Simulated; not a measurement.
# Rh: further runs on the relaxed cell, part 1 of 2

The task, for Rh: see whether it has a gap, which orbitals make up the states near it and how charge is shared and fit an equation of state.

The COD entry's cell or inner coordinates are ideal or old and differ from later refinements, so a difference from it is no clean test against experiment.

Program: an electronic-structure code. Level of theory: DFT PBEsol, scalar-relativistic, plane waves, PAW. These are calculated values, not measurements.

1 further run of the same task is left out (set aside as unsound or not needed).

**Measured values to compare with.**

“Thermal equation of state of rhodium characterized by XRD in a resistively heated diamond anvil cell”, 2024, pmc:11535440 quotes, for a bulk crystal of Rh: bulk modulus 264 ± 1 GPa.

The runs below are set against these values where they give the same quantity.

## (1) Starting point

Symmetry: Fm-3m, No. 225, cubic system. Conventional cell: a = 3.780 Å, b = 3.780 Å, c = 3.780 Å, α = 90.00°, β = 90.00°, γ = 90.00°. Around Rh (site symmetry m-3m) lie 12 Rh at 2.67 Å.

Structure file:

```
Rh
1.0
     0.00000    1.88999    1.88999
     1.88999    0.00000    1.88999
     1.88999    1.88999    0.00000
Rh
1
Direct
  0.00000 0.00000 0.00000
```

This cell was relaxed beforehand with the same method: volume 13.50 Å³/atom, gap on the mesh none (metal).

## (2) Static run: bands, density of states and charges

Contents of input.yaml:

```yaml
crystal:
  lattice:
    - [0.0, 1.8899900483, 1.8899900483]
    - [1.8899900483, 0.0, 1.8899900483]
    - [1.8899900483, 1.8899900483, 0.0]
  atoms:
    - { symbol: Rh, position: [0.0, 0.0, 0.0] }
basis:
  ecutwfc: 420
kpoints:
  mp_grid: { grid: [18, 18, 18] }
  band_path:
    path:
      - [[0.0, 0.0, 0.0], [0.5, 0.0, 0.5], [0.625, 0.25, 0.625]]
      - [[0.375, 0.375, 0.75], [0.0, 0.0, 0.0], [0.5, 0.5, 0.5], [0.5, 0.25, 0.75], [0.5, 0.0, 0.5]]
    npoints: 14
hamiltonian:
  xc: pbesol
scf:
  occupations: { method: gaussian, width: 0.1 }
  n_extra_bands: 6
output:
  forces: true
  stress: true
  eigenvalues: true
  populations: true
  dos: { projected: true, de: 0.02, nscf_kmesh: { grid: [27, 27, 27] } }
  bader: true
  write_density: true
  write_potential: true
  elf: true
  volumetric_format: npy
```

Launch:

```
> dft run input.yaml --threads 1 --pin off --max-ram 2560MiB --backend cpu --events-out ev --progress --plain --runs-dir out
```

Output, shortened:

```text
Warning: RAYON_NUM_THREADS=1 ignored (pool sized by the plan → 1); use --threads N
scf.n_extra_bands = 6 over 9 filled bands (N_el = 17.0): the run solves 15 bands
[...]
Pseudopotentials: kind: paw
Pseudopotential: Rh, paw, valence charge 17, recommended cutoff 420 eV (normal), Rh.paw
Functional definition: PBEsol
[...]
Crystal: 1 atoms, lattice volume = 13.502 Å³
Basis set: ecut = 420 eV, 259 PW (Γ), exchange–correlation on 36×36×36 points (8 copies of the dense FFT grid, shifted against one another)
Bands: 15, of which v1, the nominal top of the filled ones, is band 9 counted from 1 (8 counted from 0)
Symmetry: 48 space group operations
Space group: Fm-3m (ITA 225), of the structure as read, at distance tolerance 2.4e-5 Å
k-points: 195 of 5832
[...]
SCF iter   1: F=—  HF=-6338.752549 eV  |F-HF|=—  |Δ(HF+E_count)|=         —  Δρ=9.77e-3  dr2=1.04e-2  ethr=1.77e-3  ⟨swp⟩=5.1  Hψ=15620  notcnv=0  defer=24
[...]
SCF iter   6: F=-6338.749167 eV  HF=-6338.749167 eV  |F-HF|=2.98e-10  |Δ(HF+E_count)|=   1.12e-9  Δρ=4.42e-6  dr2=6.92e-10  ethr=9.70e-11  ⟨swp⟩=8.9  Hψ=15803  notcnv=0
[...]
NSCF: frozen V_eff on 86 k-points
NSCF: frozen V_eff on 560 k-points
SCF converged after 6 iterations
Free energy (F): -6338.749167 eV
[...]
E sigma→0 (E₀):  -6338.745871 eV
Entropy (-TS):   -0.006592 eV (-6.592 meV/atom)
Fermi energy:    22.775375 eV
[...]
--- Forces (eV/Å), atoms counted from 1 ---
  atom   1  Rh     0.00000000    -0.00000000    -0.00000000
[...]
--- Stress (GPa, compression-positive) ---
       -0.000612       0.000000       0.000000
        0.000000      -0.000612      -0.000000
       -0.000000      -0.000000      -0.000612
  P = ⅓ Tr σ = -0.0006 GPa (-0.006 kbar)
--- Band table (eV; the first three rows and the last of 195) ---
  k-point 0: bands = ["-56.1100", "-23.5727", "-23.5727", "-23.5727", "14.5782", "19.5773", "19.5773", "19.5773", "21.7500", "21.7500", "38.4790", "43.9014", "43.9014", "43.9014", "49.9035"]
[...]
--- Löwdin populations: 1 site ---
  site symbol       q [e]
     0     Rh     16.8919
  spilling = 0.006358 (of n_electrons = 17.000000)
--- Bader charges: 1 site ---
  site symbol  charge [e]  shift [e]
     0     Rh      0.0000     0.0000
  estimated error of the sums over rays = 6.3e-7 e
```

Wall time 14 s (1 thread of Intel Xeon Platinum 8259CL at 2.50GHz (Skylake/Cascade Lake), shared host); peak memory 0.39 GiB.

Site by site:

```
atom  Löwdin electrons  Bader charge (e)  Bader volume (Å³)
 Rh1             16.89             +0.00               13.5
```

bands.tsv at the labelled points (eV, zero at the Fermi level; the bands nearest the Fermi level):

| point | band 5 | band 6 | band 7 | band 8 | band 9 | band 10 |
| --- | --- | --- | --- | --- | --- | --- |
| Γ | -8.20 | -3.20 | -3.20 | -3.20 | -1.02 | -1.02 |
| X | -6.54 | -6.16 | 0.57 | 1.01 | 1.01 | 3.19 |
| U | -5.71 | -4.94 | -2.16 | -0.72 | 0.38 | 7.93 |
| K | -5.71 | -4.94 | -2.16 | -0.72 | 0.38 | 7.93 |
| Γ | -8.20 | -3.20 | -3.20 | -3.20 | -1.02 | -1.02 |
| L | -6.33 | -3.27 | -3.27 | 0.59 | 0.59 | 0.62 |
| W | -5.20 | -3.95 | -3.95 | -1.26 | 1.02 | 9.68 |
| X | -6.54 | -6.16 | 0.57 | 1.01 | 1.01 | 3.19 |

States per cell in windows of 1 eV, from dos.tsv and pdos.tsv (zero at the Fermi level):

```csv
from,to,total,Rh 5s,Rh 4d
-8,-7,0.06,0.05,0.00
-7,-6,0.36,0.14,0.22
-6,-5,1.68,0.23,1.43
-5,-4,1.24,0.05,1.16
-4,-3,1.43,0.08,1.33
-3,-2,1.69,0.09,1.57
-2,-1,1.36,0.06,1.28
-1,0,1.19,0.04,1.13
0,1,1.48,0.05,1.42
1,2,0.24,0.08,0.14
2,3,0.23,0.10,0.09
3,4,0.24,0.11,0.06
4,5,0.23,0.10,0.04
5,6,0.21,0.08,0.02
```

Below -8 eV lie 8 or so more states.

The maps below are laid out on this run's own conventional cell (a, b, c = 3.780, 3.780, 3.780 Å).

Density in a lattice plane of the grid's cell (edges 3.78 and 3.78 Å, at 0.000 of the third edge), which holds Rh.

Ten even steps from '0' (0.17 e/Å³) to '9' (15.13 e/Å³):
```
886421000000000000012468
654310000000000000001345
332100000000000000000123
111000000000000000000011
000000000000000000000000
000000000011111000000000
000000000123332100000000
000000001345654310000000
000000012468886421000000
000000013579997531000000
000000012468886421000000
000000001345654310000000
000000000123332100000000
000000000011111000000000
000000000000000000000000
111000000000000000000011
332100000000000000000123
654310000000000000001345
886421000000000000012468
997531000000000000013579
```
Columns run along the first of these edges and rows up along the second, over one cell in 24 and 20 even steps from the bottom left corner. Atoms in the plane (fractional): Rh at (0.00, 0.00), Rh at (0.50, 0.50).

ELF in the same plane.

Ten even steps from ' ' (0.18) to '@' (0.77):
```
@@@@@@%%##==::                      ::==##%%@@@@
@@@@@@##++--..                      ..--++##@@@@
%%%%##++--..                          ..--++##%%
**++==::..........              ..........::==++
::::....  ......  ....::::::....  ......  ....::
        ..........::==++**++==::..........      
              ..--++##%%%%%%##++--..            
            ..--++##@@@@@@@@@@##++--..          
            ::==##%%@@@@@@@@@@%%##==::          
            ::++##@@@@@@@@@@@@@@##++::          
            ::==##%%@@@@@@@@@@%%##==::          
            ..--++##@@@@@@@@@@##++--..          
              ..--++##%%%%%%##++--..            
        ..........::==++**++==::..........      
::::....  ......  ....::::::....  ......  ....::
**++==::..........              ..........::==++
%%%%##++--..                          ..--++##%%
@@@@@@##++--..                      ..--++##@@@@
@@@@@@%%##==::                      ::==##%%@@@@
@@@@@@@@##++::                      ::++##@@@@@@
```
Columns run along the first of these edges and rows up along the second, over one cell in 24 and 20 even steps from the bottom left corner. Atoms in the plane (fractional): Rh at (0.00, 0.00), Rh at (0.50, 0.50).

Both are smooth fields of the valence electrons: close to the nuclei they are not physical.

## (3) Volume × 0.97

Contents of input.yaml:

```yaml
crystal:
  lattice:
    - [0.0, 1.8708979344, 1.8708979344]
    - [1.8708979344, 0.0, 1.8708979344]
    - [1.8708979344, 1.8708979344, 0.0]
  atoms:
    - { symbol: Rh, position: [0.0, 0.0, 0.0] }
basis:
  ecutwfc: 420
kpoints:
  mp_grid: { grid: [18, 18, 18] }
hamiltonian:
  xc: pbesol
scf:
  occupations: { method: gaussian, width: 0.1 }
output:
  forces: true
  stress: true
  eigenvalues: true
```

Launch:

```
> dft run input.yaml --threads 1 --pin off --max-ram 2560MiB --backend cpu --events-out ev --progress --plain --runs-dir out
```

Output, shortened:

```text
Warning: RAYON_NUM_THREADS=1 ignored (pool sized by the plan → 1); use --threads N
[...]
Pseudopotentials: kind: paw
Pseudopotential: Rh, paw, valence charge 17, recommended cutoff 420 eV (normal), Rh.paw
Functional definition: PBEsol
[...]
Crystal: 1 atoms, lattice volume = 13.097 Å³
Basis set: ecut = 420 eV, 259 PW (Γ), exchange–correlation on 36×36×36 points (8 copies of the dense FFT grid, shifted against one another)
Bands: 13, of which v1, the nominal top of the filled ones, is band 9 counted from 1 (8 counted from 0)
Symmetry: 48 space group operations
Space group: Fm-3m (ITA 225), of the structure as read, at distance tolerance 2.4e-5 Å
k-points: 195 of 5832
[...]
SCF iter   1: F=—  HF=-6338.740349 eV  |F-HF|=—  |Δ(HF+E_count)|=         —  Δρ=9.87e-3  dr2=9.97e-3  ethr=1.77e-3  ⟨swp⟩=4.9  Hψ=14049  notcnv=0
[...]
SCF iter   6: F=-6338.737239 eV  HF=-6338.737239 eV  |F-HF|=1.44e-10  |Δ(HF+E_count)|=   1.93e-9  Δρ=4.55e-6  dr2=4.65e-10  ethr=5.31e-11  ⟨swp⟩=2.6  Hψ=8740  notcnv=0
[...]
SCF converged after 6 iterations
Free energy (F): -6338.737239 eV
[...]
E sigma→0 (E₀):  -6338.734109 eV
Entropy (-TS):   -0.006259 eV (-6.259 meV/atom)
Fermi energy:    23.683115 eV
[...]
--- Forces (eV/Å), atoms counted from 1 ---
  atom   1  Rh    -0.00000000     0.00000000     0.00000000
[...]
--- Stress (GPa, compression-positive) ---
        9.733293      -0.000000       0.000000
       -0.000000       9.733293      -0.000000
        0.000000      -0.000000       9.733293
  P = ⅓ Tr σ = 9.7333 GPa (97.333 kbar)
--- Band table (eV; the first three rows and the last of 195) ---
  k-point 0: bands = ["-55.3010", "-22.7199", "-22.7199", "-22.7199", "15.2567", "20.3300", "20.3300", "20.3300", "22.6090", "22.6090", "39.3415", "44.9260", "44.9260"]
[...]
```

Wall time 2.8 s (1 thread of Intel Xeon Platinum 8259CL at 2.50GHz (Skylake/Cascade Lake), shared host); peak memory 0.35 GiB.

## (4) Volume × 1.03

input.yaml, as its differences from that of step 3:

```diff
@@ -2,5 +2,5 @@
   lattice:
-    - [0.0, 1.8708979344, 1.8708979344]
-    - [1.8708979344, 0.0, 1.8708979344]
-    - [1.8708979344, 1.8708979344, 0.0]
+    - [0.0, 1.9087040382, 1.9087040382]
+    - [1.9087040382, 0.0, 1.9087040382]
+    - [1.9087040382, 1.9087040382, 0.0]
   atoms:
```

Launch:

```
> dft run input.yaml --threads 1 --pin off --max-ram 2560MiB --backend cpu --events-out ev --progress --plain --runs-dir out
```

Output, shortened:

```text
Warning: RAYON_NUM_THREADS=1 ignored (pool sized by the plan → 1); use --threads N
[...]
Pseudopotentials: kind: paw
Pseudopotential: Rh, paw, valence charge 17, recommended cutoff 420 eV (normal), Rh.paw
Functional definition: PBEsol
[...]
Crystal: 1 atoms, lattice volume = 13.907 Å³
Basis set: ecut = 420 eV, 283 PW (Γ), exchange–correlation on 40×40×40 points (8 copies of the dense FFT grid, shifted against one another)
Bands: 13, of which v1, the nominal top of the filled ones, is band 9 counted from 1 (8 counted from 0)
Symmetry: 48 space group operations
Space group: Fm-3m (ITA 225), of the structure as read, at distance tolerance 2.4e-5 Å
k-points: 195 of 5832
[...]
SCF iter   1: F=—  HF=-6338.742227 eV  |F-HF|=—  |Δ(HF+E_count)|=         —  Δρ=9.92e-3  dr2=1.15e-2  ethr=1.77e-3  ⟨swp⟩=4.9  Hψ=13933  notcnv=0
[...]
SCF iter   6: F=-6338.738606 eV  HF=-6338.738606 eV  |F-HF|=2.33e-10  |Δ(HF+E_count)|=   1.94e-9  Δρ=4.91e-6  dr2=6.82e-10  ethr=1.08e-10  ⟨swp⟩=2.7  Hψ=8447  notcnv=0
[...]
SCF converged after 6 iterations
Free energy (F): -6338.738606 eV
[...]
E sigma→0 (E₀):  -6338.735139 eV
Entropy (-TS):   -0.006935 eV (-6.935 meV/atom)
Fermi energy:    21.920515 eV
[...]
--- Forces (eV/Å), atoms counted from 1 ---
  atom   1  Rh    -0.00000000     0.00000000     0.00000000
[...]
--- Stress (GPa, compression-positive) ---
       -8.102935      -0.000000       0.000000
       -0.000000      -8.102935       0.000000
        0.000000       0.000000      -8.102935
  P = ⅓ Tr σ = -8.1029 GPa (-81.029 kbar)
--- Band table (eV; the first three rows and the last of 195) ---
  k-point 0: bands = ["-56.8735", "-24.3746", "-24.3746", "-24.3746", "13.9437", "18.8666", "18.8666", "18.8666", "20.9405", "20.9405", "37.6584", "42.9212", "42.9212"]
[...]
```

Run time: 2.9 s. Hardware: 1 thread of Intel Xeon Platinum 8259CL at 2.50GHz (Skylake/Cascade Lake), shared host; peak memory 0.36 GiB.

(Continued in part 2 of 2.)
